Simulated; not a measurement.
# What moves the gap on the k mesh of RbCl?

```yaml
crystal:
  lattice:
    - [0.00000, 3.27400, 3.27400]
    - [3.27400, 0.00000, 3.27400]
    - [3.27400, 3.27400, 0.00000]
  atoms:
    - { symbol: Rb, position: [0.00000, 0.00000, 0.00000] }
    - { symbol: Cl, position: [0.50000, 0.50000, 0.50000] }
```

Atoms are numbered in the order listed.

The cell is COD entry 8103714, as deposited and not checked against the literature; nothing was relaxed. It differs from other determinations.

Method: DFT, PBE, all-electron LAPW, scalar-relativistic.

Numerical set-up: a Γ-centred 7×7×7 k mesh, Fermi–Dirac smearing of 0.02 eV, basis error target 1 meV/atom, no spin polarisation.

Semilocal functionals give too small gaps.

In this reference run the gap on the k mesh is 5.05 eV. Each change below is made alone, on the same k mesh, with fractional coordinates held unless an atom is moved; x, y and z are the Cartesian axes.

Task: One change shifts the gap on the k mesh by +0.60 eV. Which?
A. atom 1 (Rb) moved by (0.0289, 0.0289, 0.0289) Å
B. functional r2scan
C. volume scaled by 0.975
D. volume scaled by 1.05
E. spin-orbit coupling on
F. no relativity

Result: B. The others give: atom 1 (Rb) moved by (0.0289, 0.0289, 0.0289) Å, 0.00 eV; spin-orbit coupling on, -0.04 eV; volume scaled by 1.05, -0.16 eV; no relativity, +0.17 eV; volume scaled by 0.975, +0.08 eV.

Run times: 7 timed runs behind this (inputs of 2 atoms) took 3.7 to 48 s of wall time each (median 9.2 s), on one thread of Arm Neoverse V1 or Intel Xeon Platinum 8259CL (Skylake/Cascade Lake). Launch command: `dft run input.yaml --threads 1 --pin off --max-ram 2048MiB --backend cpu --events-out ev --progress --plain --runs-dir out`. The hosts were shared with other jobs. The program was a development build.
